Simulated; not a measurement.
## ZnS: from supercell energies to defect levels (Co on the Zn site)

These are results of an electronic-structure code, DFT PBE, scalar-relativistic, plane waves, PAW, not measurements. Settings: 420 eV cutoff, 2×2×2 k-mesh, shifted by half a step, Gaussian smearing of 0.01 eV, collinear spin.

Host crystal, relaxed:

```
Zn S
1.0
     3.84407    0.00000    0.00000
    -1.92203    3.32906    0.00000
     0.00000    0.00000    6.30464
Zn S
2 2
Cartesian
  0.0000 2.2194 0.0017
  1.9220 1.1097 3.1540
  0.0000 2.2194 2.3626
  1.9220 1.1097 5.5149
```

The Co on the Zn site was set at (0.333, 0.667, 0.000) of the host cell, in a supercell of 36 sites (726 Å³), relaxed at fixed cell in each charge q, from a start with the atoms near it displaced at random. The host's Kohn–Sham gap is 2.08 eV and its static dielectric constant 9.2 (mean). For each charge: the supercell's free energy over the neutral one with q electrons exchanged at the valence band top, F(q) − F(0) + qE_v; the image-charge term; and the term that aligns the potential far from the defect with the host's.

```tsv
q	F(q) − F(0) + qE_v (eV)	image charge (eV)	alignment (eV)
+1	-0.115	0.248	-0.051
0	0.000	0.000	0.000
-1	1.806	0.248	-0.066
```

Problem. Add the terms and find the levels between neighbouring charges, ε(q/q′) = [A(q′) − A(q)]/(q − q′), with and without the two corrections.

Solution. A(q): 0.082 eV for +1, 0.000 eV for 0, 1.988 eV for -1.
```tsv
level	corrected (eV over E_v)	uncorrected (eV)
(+1/0)	-0.08	0.11
(0/-1)	1.99	1.81
```

As a check, a point charge in a simple cubic cell of this volume has q²αe²/(2εL) = 0.247 q² eV (e² = 14.40 eV Å, α = 2.837, L = 8.99 Å); the shape of the real cell and the anisotropy of ε can change it somewhat. The term grows as q², so it pushes donor levels down and acceptor levels up.

Problem. Which of these charges is lowest with the Fermi level at the valence band top, at mid-gap and at the conduction band bottom?

Solution. The line A(q) + qE_F that lies lowest gives the charge: 0 at E_F = 0.00 eV, 0 at E_F = 1.04 eV, -1 at E_F = 2.08 eV. (+1/0) falls outside this Kohn–Sham gap, so the change of charge isn't reached within it; the real gap is usually wider and may hold a localised level, while a level that comes from a carrier in the host's bands only marks the band edge and moves with it. In charge +1 the cell has partly filled levels, from a carrier spread over the host's bands, a defect level that the small cell broadens into a band, or a degenerate defect level, so the levels beside it are doubtful. In charge +1 the extra carrier may sit in the host's bands, sampled away from their edge; a term of -0.08 eV would put the level beside it at that edge (it also undoes corrections that don't apply to a spread carrier) and isn't included above. Charges beyond those computed could lie lower near the band edges.

Problem. The neutral defect forms at 1.50 eV with atoms taken from and returned to the elements. What are the formation energies at those three Fermi levels, and what share of sites would hold the defect at 1200 K with E_F at mid-gap, if the host still stood at that temperature?

Solution. E_f = E_f(0) + A(q) + qE_F = 1.50, 1.50, 1.41 eV. In the dilute limit the share is exp(−E_f/k_BT) = exp(−1.503/0.1034) = 4.9×10⁻⁷, leaving out degeneracy and vibrational entropy. Both elements stand at their elemental potentials, a limit that the host or competing compounds often put out of reach. The small cell and the narrow Kohn–Sham gap leave errors of tenths of an eV or more, which change the share by orders of magnitude.

Cost: 7 of the runs behind this (inputs of 2 to 36 atoms) needed 5.3 s to 2.4 min of wall time each (median 45 s), on 1 to 10 threads of various AMD EPYC and Intel Xeon processors (where recorded). For example: PBE single point, 5.3 s on 4 threads; PBE relaxation (3 runs), 82 s to 2.4 min each on 4 threads. Launch command of the longest: `dft run input.yaml --threads 4 --pin off --max-ram 10240MiB --backend cpu --events-out ev --progress --plain --runs-dir out`. This isn't a like-for-like benchmark. Some machines were shared, so the times are rough. The program was a development build.
